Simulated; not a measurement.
Crystal: KPt.

```xyz
2
Lattice="3.0264 0.0099 -0.0171 -1.5047 2.5898 -0.0710 -0.0304 -0.1636 5.3139" Properties=species:S:1:pos:R:3 pbc="T T T"
Pt    1.5161    0.8699   -0.0350
K    -0.0152   -0.0818    2.6569
```

The cell comes from a database or a generator and needn't be the stable form of this composition.

The cell isn't the ideal one: cell strained at random at fixed volume.

| Item | Value |
| --- | --- |
| Program | unnamed code |
| Task | relaxation of cell and atoms |
| Functional | PBEsol |
| Potentials or basis | built-in PAW |
| Cutoff | 420 eV (not typed: the program's choice for these potentials) |
| k mesh | 10 × 10 × 5 |
| Occupations | methfessel-paxton, width 0.1 eV |
| Spin | no spin polarisation |

At the start: volume 20.84 Å³/atom.

Task: How do energy, volume and symmetry change on relaxing?

Result: It ends after 7 steps and the volume is 19.53 Å³/atom (-6.3 %); space group P-6m2 (No. 187, to 0.05 Å).

Step by step:
```csv
step,energy change (eV),largest force (eV/Å),volume (Å³)
1,0.0000,0.0249,41.69
2,-0.0458,0.0083,38.31
3,-0.0498,0.0025,39.21
4,-0.0506,0.0018,39.10
5,-0.0515,0.0008,39.06
6,-0.0515,0.0006,39.06
7,-0.0511,0.0006,39.06
```

Final structure:
```yaml
crystal:
  lattice:
    - [2.91896, 0.00019, -0.00031]
    - [-1.45931, 2.52521, -0.00170]
    - [0.00000, -0.00062, 5.29855]
  atoms:
    - { symbol: Pt, position: [0.66607, 0.33235, 0.00000] }
    - { symbol: K, position: [0.00059, 0.00099, 0.50000] }
```

Caveat: the plane-wave basis is chosen anew once the cell has moved, so the energies of steps on either side of that aren't comparable; the PAW data sets come from PBE, with cores solved anew for the run's functional, which leaves a small shift of forces and pressure.

Timing: the PBEsol cell relaxation behind this (2 atoms in its input) took 41 s (wall time) on 2 threads of Intel Xeon Platinum 8175M (Skylake/Cascade Lake), with a peak memory of 0.53 GiB. Command: `dft run input.yaml --threads 2 --pin off --max-ram 5632MiB --backend cpu --events-out ev --progress --plain --runs-dir out`. The host was shared, and the program was a development build.
